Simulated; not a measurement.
**Ti3Nb: phonons with PBEsol**

The system is Ti3Nb.

```xyz
4
Lattice="-1.9776 1.9776 4.4915 1.9776 -1.9776 4.4915 1.9776 1.9776 -4.4915" Properties=species:S:1:pos:R:3 pbc="T T T"
Nb    0.0000    0.0000    0.0000
Ti    0.0000    0.0000    4.4915
Ti    1.9776    0.0000    2.2458
Ti    0.0000    1.9776    2.2458
```

The cell comes from a database or a generator and needn't be the stable form of this composition.

```
Program             : unnamed code
Task                : phonons
Functional          : PBEsol
Potentials or basis : built-in PAW
Cutoff              : 420 eV (not typed: the program's choice for these potentials)
k mesh              : 8 × 8 × 8
Occupations         : fermi-dirac, width 0.05 eV
Spin                : no spin polarisation
```

The band gap on the k mesh is none (metal or under the smearing width) and the highest phonon frequency at Γ is 237 cm⁻¹.

Levels at points of the mesh, in eV from the Fermi level:
| k point | band 23 | band 24 | band 25 | band 26 | band 27 | band 28 |
| --- | --- | --- | --- | --- | --- | --- |
| (0.00, 0.00, 0.00) | -0.65 | -0.15 | -0.15 | 0.07 | 1.26 | 1.26 |
| (0.00, 0.00, -0.50) | -0.43 | -0.01 | 0.03 | 0.21 | 0.83 | 1.13 |
| (0.00, -0.50, 0.00) | -0.72 | -0.42 | -0.26 | 0.12 | 0.74 | 0.87 |
| (0.00, -0.50, -0.50) | -0.72 | -0.42 | -0.26 | 0.12 | 0.74 | 0.87 |
| (-0.50, -0.50, -0.50) | -1.34 | -0.77 | 0.31 | 0.52 | 2.31 | 2.31 |

Phonon frequencies in cm⁻¹ (negative: imaginary):
| q point | frequencies |
| --- | --- |
| (0.000, 0.000, 0.000) | 0 0 0 82 120 126 146 146 224 224 237 237 |

It took 100 s on 2 threads of Arm Neoverse V1, on a shared host, peak memory 1 GiB.
